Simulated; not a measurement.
ZrB: course of a relaxation

All numbers below come from an electronic-structure code, DFT PBEsol, scalar-relativistic, plane waves, PAW. Settings: 420 eV cutoff, 14×14×14 k-mesh, Gaussian smearing of 0.10 eV, no spin polarisation.

What was changed: relaxed at 20 GPa.

Other phases may be more stable at this pressure.

Command:

```bash
dft run input.yaml --threads 1 --pin off --max-ram 2560MiB --backend cpu --events-out ev --progress --plain --runs-dir out
```

Input:

```yaml
crystal:
  lattice:
    - [0.0, 2.3520798229, 2.3520798229]
    - [2.3520798229, 0.0, 2.3520798229]
    - [2.3520798229, 2.3520798229, 0.0]
  atoms:
    - { symbol: Zr, position: [0.0, 0.0, 0.0] }
    - { symbol: B, position: [0.5, 0.5, 0.5] }
basis:
  ecutwfc: 420
kpoints:
  mp_grid: { grid: [14, 14, 14] }
hamiltonian:
  xc: pbesol
scf:
  occupations: { method: gaussian, width: 0.1 }
output:
  forces: true
  stress: true
  eigenvalues: true
relax:
  adjacent_minimum: "off"
  f_tol: 0.008
  max_steps: 50
  cell: { stress_tol: 0.08, p_target: 20.0 }
```

F is the free energy. Steps run on the plane waves of an earlier cell, but the last one, and at times one on the way, on a freshly chosen basis, so a repeated geometry can differ a little in energy. The relaxation lowers the enthalpy F + PV at the target pressure, so F itself can rise.

Steps:

```
step F − F(1) (eV) largest force component (eV/Å) V (Å³/atom) P (GPa)
   1         0.0000                           0.000       13.012    20.35
   2        -0.0095                           0.000       13.051    19.63
   3        -0.0047                           0.000       13.031    20.00
   4        -0.0047                           0.000       13.031    20.00
```

Relaxed structure:

```xyz
2
Lattice="0.0000 2.3532 2.3532 2.3532 0.0000 2.3532 2.3532 2.3532 0.0000" Properties=species:S:1:pos:R:3 pbc="T T T"
Zr    0.0000    0.0000    0.0000
B     2.3532    2.3532    2.3532
```

It takes space group Fm-3m (No. 225, cubic). Conventional cell: a = 4.706 Å, b = 4.706 Å, c = 4.706 Å, α = 90.00°, β = 90.00°, γ = 90.00°. Around Zr (site symmetry m-3m) lie 6 B at 2.35 Å. B (site symmetry m-3m) has 6 Zr at 2.35 Å as nearest neighbours.

The run converged. The run took 4.4 s on 1 thread of Intel(R) Xeon(R) 6975P-C (Granite Rapids) (shared host), peak memory 0.4 GiB.